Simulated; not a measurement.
## How the vibrations of MgRh change with volume

The calculation used DFT LDA, scalar-relativistic, plane waves, PAW. Settings: 420 eV plane-wave cutoff, Γ-centred 14×14×14 mesh, Fermi-Dirac smearing of 0.15 eV. No spin polarisation. Phonons by linear response, acoustic sum rule imposed.

The cell, relaxed at this level:
Space group Pm-3m (No. 221). a = 3.050 Å, b = 3.050 Å, c = 3.050 Å, α = 90.00°, β = 90.00°, γ = 90.00°
| atom | site | symmetry | x | y | z |
| --- | --- | --- | --- | --- | --- |
| Mg | 1a | m-3m | 0.0000 | 0.0000 | 0.0000 |
| Rh | 1b | m-3m | 0.5000 | 0.5000 | 0.5000 |

In a metal, frequencies depend on the k mesh and the smearing, soft modes most.

Cells at 0.98 and 1.02 times the equilibrium volume were relaxed in shape and atoms as far as symmetry leaves them free; γ = −d ln ν / d ln V, modes matched by rank.

Question: Give the optical frequencies at Γ (cm⁻¹) at the three volumes and the mode Grüneisen parameters.

Answer:
| 0.98 V | V | 1.02 V | γ | degeneracy |
| --- | --- | --- | --- | --- |
| 303 | 293 | 283 | 1.70 | 3 |

Question: What pressures hold the two strained cells, and what bulk modulus follows?

Answer: 2.93 GPa at 0.98 V and -2.62 GPa at 1.02 V, so B = −dP/d ln V ≈ 139 GPa.

Wall-clock times, where recorded: LDA single point (2 runs, 2 atoms), 3.1 s each; LDA cell relaxation (2 atoms), 11 s; LDA phonon run (3 runs), 30 to 38 s each. They ran on one thread of Arm Neoverse V1 or Arm Neoverse V2. Each time covers all that its run computed. The hosts were shared with other jobs. The program was a development build.
